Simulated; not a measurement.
The system is EuAl2Ge2.

```xyz
5
Lattice="4.2140 0.0000 0.0000 -2.1070 3.6494 0.0000 0.0000 0.0000 7.3200" Properties=species:S:1:pos:R:3 pbc="T T T"
Eu    0.0000    0.0000    0.0000
Ge    2.1070    1.2165    5.3553
Ge    0.0000    2.4330    1.9647
Al    2.1070    1.2165    2.6476
Al    0.0000    2.4330    4.6724
```

```yaml
Program: an electronic-structure code
Task: single point
Functional: PBE
Potentials_or_basis: built-in PAW
Cutoff: "420 eV (not typed: the program's choice for these potentials)"
k_mesh: 7 × 7 × 4
Occupations: fermi-dirac, width 0.05 eV
Spin: collinear spin, ferromagnetic start
Starting_moments: "[7.0, 0.0, 0.0, 0.0, 0.0] μB"
```

On this cell: pressure 0.0 GPa; largest force 0.341 eV/Å; net moment 6.88 μB per cell; site moments Eu +6.73; Ge -0.03; Al -0.01 μB; band gap on the k mesh none (metal or under the smearing width).

The same run follows on a disturbed copy (atoms moved at random, drawn with an rms of 0.05 Å):

```
Eu Ge Al
1.0
     4.21400    0.00000    0.00000
    -2.10700    3.64943    0.00000
     0.00000    0.00000    7.32000
Eu Ge Al
1 2 2
Direct
  0.98973 0.99388 0.00143
  0.67037 0.33357 0.73127
  0.34311 0.66898 0.26652
  0.66872 0.33704 0.36421
  0.33372 0.66892 0.63531
```

Q: What does the disturbed cell give?

A: The energy (extrapolated to zero smearing) moves by -0.2 meV/atom; pressure 0.0 GPa; largest force 0.345 eV/Å; net moment 6.88 μB per cell; site moments Eu +6.72; Ge -0.03; Al -0.01 μB; band gap on the k mesh none (metal or under the smearing width).

Forces on the atoms (eV/Å):
```
Eu   0.173  0.093 -0.074
Ge  -0.172  0.017  0.096
Ge  -0.331 -0.008 -0.020
Al   0.220 -0.051  0.261
Al   0.110 -0.051 -0.263
```

Stress tensor (GPa, compression positive):
```
 1.18 -0.09 -0.01
-0.09  1.17 -0.05
-0.01 -0.05 -2.36
```

Caveats: spin-orbit coupling is left out, which moves the levels of the heavy elements; without U or exact exchange the f levels are misplaced, which can close gaps and shift moments and volumes.

Run times: of two timed runs behind this (PBE single point; inputs of 5 atoms), the shorter took 13 s of wall time and the longer 69 s, on 2 threads of Arm Neoverse V1. Launch command: `dft run input.yaml --threads 2 --pin off --max-ram 5120MiB --backend cpu --events-out ev --progress --plain --runs-dir out`. The hosts were shared with other jobs. The program was a development build.
